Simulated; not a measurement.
ZnCdSe$_{2}$ (R3m) at 2 levels of theory

One geometry, relaxed with PBE; plane waves with PAW potentials, scalar-relativistic. No spin polarisation. Gaps are the least over mesh and band path; pressure is positive in compression.

```yaml
crystal:
  lattice:
    - [2.10473, 1.21517, 6.92572]
    - [-2.10473, 1.21517, 6.92572]
    - [0.00000, -2.43033, 6.92572]
  atoms:
    - { symbol: Zn, position: [0.49963, 0.49963, 0.49963] }
    - { symbol: Cd, position: [0.00158, 0.00158, 0.00158] }
    - { symbol: Se, position: [0.13013, 0.13013, 0.13013] }
    - { symbol: Se, position: [0.61867, 0.61867, 0.61867] }
```

```tsv
level	cutoff (eV)	k mesh	gap (eV)	pressure (GPa)
PBE	420	6×6×6	0.61	0.0
```

**Question.** What comes out on the same cell with r2SCAN?

**Answer.**
| level | cutoff (eV) | k mesh | gap (eV) | pressure (GPa) |
| --- | --- | --- | --- | --- |
| r2SCAN | 500 | 6×6×6 | 1.11 | -1.8 |

Another cell of ZnCdSe2 relaxed alike, in P-4m2, lies 12 meV/atom lower, so this cell isn't the stable form at this level.

It was relaxed from a Materials Project cell.

Wall-clock times with 4 atoms in the input, where recorded: PBE single point, 79 s; PBE cell relaxation (2 runs), 49 s to 2.2 min each; r2SCAN single point, 2 min. They ran on one thread of Intel Xeon at 2.7 GHz. The times give a sense of scale, and aren't a controlled comparison. The hosts were shared, so the times are rough. The program was a development build.
